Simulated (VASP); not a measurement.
**EuS: electric field gradients with PBE**

**The experiment to reproduce.**

“Crystal-field mediated electronic transitions of EuS up to 35 GPa”, 2022, pmc:8786971 reports, for a powder of EuS at 300 K: band gap 1.72 eV (optical).

EuS:

```
Eu S
1.0
     0.00000    2.97850    2.97850
     2.97850    0.00000    2.97850
     2.97850    2.97850    0.00000
Eu S
1 1
Direct
  0.00000 0.00000 0.00000
  0.50000 0.50000 0.50000
```

| Property | Result |
| --- | --- |
| Program | VASP 6.6.1 |
| Task | electric field gradients |
| Functional | PBE |
| Potentials or basis | VASP PAW PBE potentials, release 64 (Eu, S) |
| Cutoff | 520 eV |
| k mesh | 12 × 12 × 12 |
| Occupations | fermi-dirac, width 0.03 eV |
| Spin | collinear spin, typed start |
| Starting moments | [7.0, 0.0] μB |
| Dipole correction | no |
| Further INCAR settings | ALGO = Normal; EDIFF = 1e-08; NBANDS = 22 |

```yaml
Pressure: -2.8 GPa
Band_gap_on_the_k_mesh: none (metal or under the smearing width)
Net_moment: 6.99 μB per cell
Site_moments: Eu +6.59; S -0.07 μB
Valence_electrons_inside_the_program's_atomic_spheres: Eu 14.75; S 3.75
```

Levels at points of the mesh, in eV from the Fermi level:
Spin up:
```
           k point  band 13  band 14  band 15  band 16  band 17  band 18
(0.00, 0.00, 0.00)     0.08     0.08     0.08     0.80     1.07     1.07
(0.50, 0.00, 0.00)    -0.28    -0.24    -0.23     2.94     3.22     3.64
(0.50, 0.50, 0.00)    -0.29    -0.25    -0.07    -0.07     3.08     3.22
```
Spin down:
```tsv
k point	band 6	band 7	band 8	band 9	band 10	band 11
(0.00, 0.00, 0.00)	-2.62	-2.62	-2.62	1.43	1.85	1.85
(0.50, 0.00, 0.00)	-5.13	-3.74	-3.74	2.87	4.04	4.11
(0.50, 0.50, 0.00)	-3.75	-2.97	-2.97	-0.14	3.93	3.95
```

Electric field gradients, principal values (V/Å²):
```tsv
atom	Vxx	Vyy	Vzz
1 Eu	0.001	0.001	-0.003
2 S	0.000	0.000	-0.001
```

Wall time 83 s on 1 thread of Intel(R) Xeon(R) 6975P-C (Granite Rapids), on a shared host, peak memory 0.3 GiB.

Measured gap of EuS: 1.72 eV (optical; 300 K; powder; “Crystal-field mediated electronic transitions of EuS up to 35 GPa”, 2022, pmc:8786971). This calculation gives 0.00 eV (-1.72 eV). So large a miss can be the level of theory's own, or it may mean another phase, state or a wrong row. Spin-orbit coupling on Eu is left out. The value is that of PBE on a finite k mesh, which can miss the band edges, without temperature or zero-point motion. Semilocal functionals fall short of measured gaps as a rule. The run's magnetic order (collinear spin, typed start) needn't be the measured crystal's.

Caveat: spin-orbit coupling is left out, which moves the levels of the heavy elements; a cell with one magnetic atom can't hold antiferromagnetic order, which such compounds often take; without U or exact exchange the f levels are misplaced, which can close gaps and shift moments and volumes. The state reached can hang on the start; a lower one may exist.
